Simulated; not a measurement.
## BaC2 under changes of volume

One of the cells (23.530 Å³/atom); the others are scaled copies at fixed shape and fractional positions:

```
CELL_PARAMETERS angstrom
-2.20352 2.20352 3.63449
2.20352 -2.20352 3.63449
2.20352 2.20352 -3.63449
ATOMIC_POSITIONS crystal
Ba 0.00000 0.00000 0.00000
C 0.41299 0.41299 0.00000
C 0.58701 0.58701 0.00000
```

The cell comes from a database or a generator and needn't be the stable form of this composition.

| Property | Result |
| --- | --- |
| Program | unnamed code |
| Functional | LDA |
| Potentials or basis | built-in PAW |
| Cutoff | 420 eV (not typed: the program's choice for these potentials) |
| k mesh | 7 × 7 × 7 |
| Occupations | fermi-dirac, width 0.05 eV |
| Spin | no spin polarisation |

```tsv
volume (Å³/atom)	energy over the lowest point (meV/atom)	pressure (GPa)	gap on the mesh (eV)	largest force (eV/Å)
22.118	0.00	-0.1	1.41	1.218
22.589	2.65	-1.6	1.46	0.575
23.059	9.48	-3.0	1.51	0.028
23.530	20.07	-4.2	1.56	0.595
24.000	?	?	?	?
24.471	51.00	-6.3	1.64	1.627
24.942	70.70	-7.1	1.67	2.098
```

Problem. What does the run at 24.000 Å³/atom give?

Solution. Energy over the lowest point 34.02 meV/atom; pressure -5.3 GPa; gap on the mesh 1.60 eV; largest force 1.127 eV/Å.

Worked out: A Birch-Murnaghan fit of order 3 (a polynomial in V^(-2/3)) to the other rows has its minimum at 22.08 Å³/atom, just outside them, with B0 = V·E''(V) = 75 GPa and B' = 4.1 at fixed shape and positions, which overstates the stiffness. It gives 34.01 meV/atom at 24.000 Å³/atom, against the run's 34.02, and -dE/dV = -5.3 GPa, against -5.3. A straight line through the other rows of the gap, of slope 2.19 eV per unit of ln V, gives 1.59 eV, against the run's 1.60.

Energies are extrapolated to zero smearing.

Caveats: odd divisions of the mesh miss points on the zone boundary, where band edges often lie, so the gap on the mesh can be too wide; spin-orbit coupling is left out, which moves the levels of the heavy elements; the PAW data sets come from PBE, with cores solved anew for the run's functional, which leaves a small shift of forces and pressure; forces of over 1 eV/Å show positions far from the minimum, so gaps and moduli don't describe the material at rest (some runs).

A mesh can miss the band edges.

Run times: 7 timed runs behind this (LDA single point; inputs of 3 atoms) took 2 to 3.2 s of wall time each (median 2.5 s), on one thread of Intel Xeon at 2.3 GHz. Launch command: `dft run input.yaml --threads 1 --pin off --max-ram 3584MiB --backend cpu --events-out ev --progress --plain --runs-dir out`. The hosts were shared, and the program was a development build.
